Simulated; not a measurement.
# CrB2: the effect of functional

Crystal: CrB2.

```
CELL_PARAMETERS angstrom
2.92986 0.00000 0.00000
-1.46493 2.53733 0.00000
0.00000 0.00000 3.02851
ATOMIC_POSITIONS crystal
Cr 0.00000 0.00000 0.00000
B 0.66667 0.33333 0.50000
B 0.33333 0.66667 0.50000
```

The cell isn't the ideal one: volume scaled by 0.96.

Alike in all runs:

```yaml
Program: an electronic-structure code
Task: single point
Potentials_or_basis: built-in PAW
k_mesh: 10 × 10 × 9
Occupations: fermi-dirac, width 0.05 eV
Spin: collinear spin, ferromagnetic start
Starting_moments: "[3.0, 0.0, 0.0] μB"
```

| functional | cutoff | pressure (GPa) | moment (μB) |
| --- | --- | --- | --- |
| LDA | 420 eV (not typed: the program's choice for these potentials) | -10.3 | 0.58 |
| PBEsol | 420 eV (not typed: the program's choice for these potentials) | ? | ? |
| r2SCAN | 500 eV (not typed: the program's choice for these potentials) | 11.9 | 1.91 |

Q: What does the run with functional PBEsol give?

A: Pressure -1.3 GPa; moment 0.92 μB.

Caveats: a cell with one magnetic atom can't hold antiferromagnetic order, which such compounds often take; the PAW data sets come from PBE, with cores solved anew for the run's functional, which leaves a small shift of forces and pressure; the magnetic or orbital state may not be the lowest (some runs).

Wall-clock times with 3 atoms in the input: LDA single point, 4.1 s; PBEsol single point, 4.7 s; r2SCAN single point, 9.7 s. They ran on 2 threads of Intel Xeon at 2.7 GHz. Launch command: `dft run input.yaml --threads 2 --pin off --max-ram 5632MiB --backend cpu --events-out ev --progress --plain --runs-dir out`. This isn't a like-for-like benchmark. The hosts were shared, and the program was a development build.
